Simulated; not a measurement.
Independent-particle absorption of BAsO4 (I-4, a = 4.486 Å, b = 4.486 Å, c = 6.814 Å, α = 90.00°, β = 90.00°, γ = 90.00°), no local fields or excitons, 0.1 eV broadening. Level of theory: DFT r2SCAN, scalar-relativistic, plane waves, PAW.

Plane waves to 500 eV, a k mesh through Γ of 8×8×8 on the computed 6-atom cell and Gaussian smearing (0.02 eV); no spin polarisation. The spectrum is summed on a 12×12×12 mesh.

```
B As O
1.0
    -2.24280    2.24280    3.40677
     2.24280   -2.24280    3.40677
     2.24280    2.24280   -3.40677
B As O
1 1 4
Direct
  0.75000 0.25000 0.50000
  0.00000 0.00000 0.00000
  0.40798 0.29039 0.43336
  0.70961 0.14297 0.11758
  0.85703 0.97461 0.56664
  0.02539 0.59202 0.88242
```

photon energy (eV), ε2,xx and a bar:
```
      0.0       0.00
      0.4       0.00
      0.8       0.00
      1.2       0.00
      1.6       0.00
      2.0       0.00
      2.4       0.00
      2.8       0.00
      3.2       0.00
      3.6       0.00
      4.0       0.00
      4.4       0.00
      4.8       0.00
      5.2       0.00
      5.6       0.00
      6.0       0.04
      6.4       0.73 #####
      6.8       2.38 #################
      7.2       4.03 #############################
      7.6       1.91 ##############
      8.0       1.50 ###########
      8.4       1.17 ########
      8.8       0.54 ####
      9.2       1.95 ##############
      9.6       3.12 ######################
     10.0       4.16 ##############################
     10.4       3.66 ##########################
     10.8       3.01 ######################
     11.2       2.45 ##################
     11.6       1.45 ##########
     12.0       2.13 ###############
     12.4       2.81 ####################
     12.8       3.05 ######################
     13.2       2.08 ###############
     13.6       1.52 ###########
     14.0       2.06 ###############
```

The strongest peak lies near 7.0 eV. ε∞ (xx, yy, zz) = 3.0, 3.0, 2.9.

Cost: 1 run of about 7.1 core-minutes, on Intel Xeon Platinum 8259CL (Skylake/Cascade Lake) (shared hosts).